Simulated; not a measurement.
The system is AlAu2.

```
Au Al
1.0
    -1.67151    1.67151    4.39908
     1.67151   -1.67151    4.39908
     1.67151    1.67151   -4.39908
Au Al
2 1
Direct
  0.34373 0.34373 0.00000
  0.65627 0.65627 0.00000
  0.00000 0.00000 0.00000
```

The cell comes from a database or a generator and needn't be the stable form of this composition.

Base run:

* Program: an electronic-structure code
* Functional: r2SCAN
* Potentials or basis: all-electron LAPW, scalar-relativistic
* Cutoff: 257 eV
* Density cutoff: 1029 eV
* Basis error allowed: 0.002 eV/atom
* k mesh: 11 × 11 × 11
* Occupations: fermi-dirac, width 0.05 eV
* Spin: no spin polarisation

Its results: pressure 0.0 GPa; largest force 0.007 eV/Å.

The run is repeated on the same cell with these changes: functional from r2SCAN to LDA. What comes out?

Pressure -6.0 GPa; largest force 0.024 eV/Å.

Not every run made on this cell is shown here.

Wall time of the runs with 3 atoms in the input: LDA band structure, 51 s; r2SCAN band structure, 56 s. They ran on 2 threads of Arm Neoverse V2. The times give a sense of scale, and aren't a controlled comparison. The hosts were shared, and the program was a development build.
